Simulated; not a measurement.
## What spin–orbit coupling does to the bands of YRh

```yaml
crystal:
  lattice:
    - [3.40700, 0.00000, 0.00000]
    - [0.00000, 3.40700, 0.00000]
    - [0.00000, 0.00000, 3.40700]
  atoms:
    - { symbol: Y, position: [0.50000, 0.50000, 0.50000] }
    - { symbol: Rh, position: [0.00000, 0.00000, 0.00000] }
```

Atom numbers follow the list: Y1, Rh2.

The cell is COD entry 2310893, as deposited and not checked against the literature; nothing was relaxed.

All numbers are computed: DFT, PBE, all-electron LAPW, scalar-relativistic; DFT, PBE, all-electron LAPW, Dirac equation with spin-orbit coupling.

Settings: a Γ-centred 11×11×11 k mesh, Fermi–Dirac smearing of 0.05 eV, basis error target 1 meV/atom, no spin polarisation.

Levels between -4 and 2 eV, each run counted from its own valence-band top where it has a gap, else its Fermi level. Scalar levels are listed once for both spins; with the coupling every spinor state is counted. Levels near the edges of the range can cross them.

At Γ (0.000, 0.000, 0.000) the scalar-relativistic levels are -3.90 (×2), -1.68 (×3). What are they with spin–orbit coupling?

-3.92 (×4), -1.76 (×4), -1.53 (×2).

At M (0.500, 0.500, 0.000) the scalar-relativistic levels are -3.77, -2.64 (×2), -0.68, 0.24, 1.79 (×2). What are they with spin–orbit coupling?

-3.78 (×2), -2.70 (×2), -2.59 (×2), -0.68 (×2), 0.24 (×2), 1.78 (×2), 1.79 (×2).

At X (0.000, 0.500, 0.000) the scalar-relativistic levels are -3.06, -2.90, -2.46, -1.82 (×2), -1.34, 0.38, 0.43. What are they with spin–orbit coupling?

-3.07 (×2), -2.92 (×2), -2.46 (×2), -1.92 (×2), -1.76 (×2), -1.31 (×2), 0.38 (×2), 0.44 (×2).

Time and hardware: of two timed runs behind this (inputs of 2 atoms), the shorter took 20 s of wall time and the longer 4 min, on one thread of Arm Neoverse V1 or Arm Neoverse V2. Launch command: `dft run input.yaml --threads 1 --pin off --max-ram 2048MiB --backend cpu --events-out ev --progress --plain --runs-dir out`. The hosts were shared with other jobs. The program was a development build.
